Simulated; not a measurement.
Input and command of a calculation (plane waves; scalar-relativistic PAW potentials unless the input names others):

```yaml
crystal:
  lattice:
    - [4.1022889975, 0.0, 0.0]
    - [-2.0511444987, 3.5526864855, 0.0]
    - [0.0, 0.0, 5.2097228519]
  atoms:
    - { symbol: Pd, position: [0.0, 0.0, 0.0] }
    - { symbol: Te, position: [0.6666666667, 0.3333333333, 0.7373907535] }
    - { symbol: Te, position: [0.3333333333, 0.6666666667, 0.2626092465] }
basis:
  ecutwfc: 420
kpoints:
  mp_grid: { grid: [12, 12, 8] }
hamiltonian:
  xc: pbe
scf:
  occupations: { method: gaussian, width: 0.1 }
  max_iter: 2
output:
  forces: true
  eigenvalues: true
  stress: true
```

```bash
dft run input.yaml --threads 1 --pin off --max-ram 2560MiB --backend cpu --events-out ev --progress --plain --runs-dir out
```

Abridged log:
```
Basis set: ecut = 420 eV, 1457 PW (Γ), exchange–correlation on 60×60×72 points (8 copies of the dense FFT grid, shifted against one another)
Bands: 30, of which v1, the nominal top of the filled ones, is band 25 counted from 1 (24 counted from 0)
Symmetry: 12 space group operations
k-points: 131 of 1152
SCF iter   1: F=—  HF=-20933.752415 eV  |F-HF|=—  |Δ(HF+E_count)|=         —  Δρ=2.46e-3  dr2=7.05e-3  ethr=1.77e-3  ⟨swp⟩=4.9  Hψ=38297  notcnv=0
SCF iter   2: F=—  HF=-20933.752841 eV  |F-HF|=—  |Δ(HF+E_count)|=   4.27e-4  Δρ=7.08e-4  dr2=2.55e-4  ethr=1.41e-5  ⟨swp⟩=4.0  Hψ=21087  notcnv=0
```

Task: What is wrong with this input?

Result: The fault is too few SCF iterations (scf.max_iter: not typed → 2, the first being the value of the sound run). Setting it back cures it. The log, from which this was withheld above, says: «Error: did not converge after 2 iterations: dr2 = 2.55e-4 (threshold 1.00e-7), under the density mixer `msr1`, which `scf.mixing.algorithm: auto` chose by the deck's other keys (type `scf.mixing.algorithm: msr1` to keep it); raise `scf.max_iter`, which need not help a stalled SCF, or adjust the mixing (`scf.mixing`) or, under a smearing, its width (`scf.occupations.width` …» The run stopped without converging. A reference run on usual settings, whose relaxation ended at this geometry, converged, and the end of its own relaxation has pressure -0.01 GPa, largest force 0.001 eV/Å, no gap on the mesh.

The run took 4.7 s on 1 thread of Intel(R) Xeon(R) 6975P-C (Granite Rapids), on a shared host, peak memory 0.5 GiB.